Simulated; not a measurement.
# Does relaxation matter for the field gradients of Cs2TiI6O18?

Start: a refined structure from the COD, taken as it stands.

```cif
data_Cs2TiI6O18
_symmetry_space_group_name_H-M 'R-3:H'
_symmetry_Int_Tables_number 148
_cell_length_a 11.6726
_cell_length_b 11.6726
_cell_length_c 11.6399
_cell_angle_alpha 90.000
_cell_angle_beta 90.000
_cell_angle_gamma 120.000
loop_
_atom_site_label
_atom_site_type_symbol
_atom_site_symmetry_multiplicity
_atom_site_Wyckoff_symbol
_atom_site_fract_x
_atom_site_fract_y
_atom_site_fract_z
Cs Cs 6 c 0.0000 0.0000 0.1627
Ti Ti 3 b 0.0000 0.0000 0.5000
I I 18 f 0.3086 0.0483 0.3934
O10 O 18 f 0.1481 0.0451 0.3975
O16 O 18 f 0.3680 0.1303 0.5291
O22 O 18 f 0.3885 0.1853 0.2972
```

One atom of each set is listed; the run and its k-mesh use a cell of 27 atoms with edges of 7.78, 7.78, 7.78 Å.

The numbers come from a DFT calculation (PBE, plane waves and PAW, scalar-relativistic, 420 eV cutoff, Γ-centred 3×3×3 k-points, Fermi–Dirac smearing 0.02 eV).

The largest force at the start is 1.4 eV/Å. Relaxing the ions at fixed cell moves them by 0.048 Å at most (atom 24, O) and 0.036 Å rms.

```
site  moved (Å)                         first shell before                          first shell after  V_zz before (10²¹ V/m²)  η before
  Cs      0.019   12 O at 3.11–3.64 Å; also 1 Cs at 3.79 Å   12 O at 3.10–3.64 Å; also 1 Cs at 3.82 Å                     4.30      0.00
  Ti      0.000                              6 O at 1.94 Å                              6 O at 1.96 Å                    -0.24      0.00
   I      0.035                         3 O at 1.79–1.86 Å                         3 O at 1.82–1.88 Å                    -53.6      0.37
 O10      0.024  1 I at 1.86 Å, 1 Ti at 1.94 Å, angle 141°  1 I at 1.88 Å, 1 Ti at 1.96 Å, angle 140°                    12.25      0.11
 O16      0.042                              1 I at 1.80 Å                              1 I at 1.84 Å                    12.85      0.05
 O22      0.048                              1 I at 1.79 Å                              1 I at 1.82 Å                    14.37      0.09
```

Problem. How do the gradients change?

Solution. 

| site | V_zz after | η after | change of V_zz |
| --- | --- | --- | --- |
| Cs | 3.79 | 0.00 | -0.51 |
| Ti | -0.33 | 0.00 | -0.09 |
| I | -50.9 | 0.33 | +2.65 |
| O10 | 12.74 | 0.10 | +0.49 |
| O16 | 13.61 | 0.10 | +0.76 |
| O22 | 15.40 | 0.10 | +1.03 |

The largest change of V_zz is on I, from -53.6 to -50.9. In per cent, |V_zz| changes by -12 on Cs, -5 on I, +4 to +7 on O (all sites that start above 0.5).

Without spin–orbit coupling the gradients at and beside I can be off by some per cent, at some sites by more.

Of two timed runs behind this (inputs of 27 atoms), the shorter took 27 s of wall time and the longer 87 s, on 2 threads of Arm Neoverse V2. Launch command: `dft run input.yaml --threads 2 --pin off --max-ram 5120MiB --backend cpu --events-out ev --progress --plain --runs-dir out`. The hosts were shared with other jobs. The program was a development build.
